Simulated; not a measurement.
Te$_{3}$As$_{2}$ (C2/m)

These are results of DFT PBEsol, scalar-relativistic, plane waves, PAW, not measurements.

Settings: cutoff 420 eV, Γ-centred mesh 10×10×4 on the computed 10-atom cell, Gaussian smearing of 0.02 eV; no spin polarisation.

The structure is relaxed at this level of theory with its symmetry kept. Whether it is the stable form of this composition wasn't checked.

```cif
data_structure
_symmetry_space_group_name_H-M 'C2/m'
_symmetry_Int_Tables_number 12
_cell_length_a 14.1424
_cell_length_b 4.0254
_cell_length_c 9.7420
_cell_angle_alpha 90.000
_cell_angle_beta 96.134
_cell_angle_gamma 90.000
_cell_volume 551.43
loop_
_atom_site_label
_atom_site_type_symbol
_atom_site_symmetry_multiplicity
_atom_site_Wyckoff_symbol
_atom_site_fract_x
_atom_site_fract_y
_atom_site_fract_z
_atom_site_occupancy
Te1 Te 4 i 0.52938 0.50000 0.28551 1
Te2 Te 4 i 0.78165 0.00000 0.34071 1
Te3 Te 4 i 0.87661 0.50000 0.03810 1
As1 As 4 i 0.70048 0.50000 0.14151 1
As2 As 4 i 0.61544 0.00000 0.44782 1
```

Question: Formation energy from the elements' standard states (uncorrected)?

Answer: -0.015 eV/atom.

Question: Kohn–Sham band gap?

Answer: 0.22 eV, indirect from (-0.021, -0.021, 0.323) to Y2.

Question: Löwdin character of the top 1 eV of the valence band?

Answer: Te 5p 82 %, As 4p 8 %.

Question: Löwdin character of the lowest 1 eV of the conduction band?

Answer: As 4p 47 %, Te 5p 42 %, unprojected 5 %.

Question: Electron masses at the edge by Cartesian direction of the standard setting (m_e; degenerate bands sorted by energy; no spin-orbit coupling)?

Answer: x: 0.088; y: 1.5; z: 0.13.

Question: Hole masses at the edge by Cartesian direction of the standard setting (m_e; degenerate bands sorted by energy; no spin-orbit coupling)?

Answer: x: 0.34; y: 0.11; z: 0.080.

Question: Bader charges (e)?

Answer: Te (2 in the cell) -0.09, Te (2 in the cell) -0.07, Te (2 in the cell) -0.10, As (2 in the cell) 0.17, As (2 in the cell) 0.09.

Spin-orbit coupling is left out, which matters for the bands of heavy elements.

Time and hardware: 4 of the runs behind this (inputs of 2 to 10 atoms) took 3.1 s to 2.6 min of wall time each, on 2 to 4 threads of AMD EPYC 9R45 (Zen 5), where recorded. Among them: PBEsol single point, 2.6 min on 2 threads. Launch command of the longest: `dft run input.yaml --threads 2 --pin off --max-ram 5120MiB --backend cpu --events-out ev --progress --plain --runs-dir out`. Some hosts were shared, and the program was a development build.
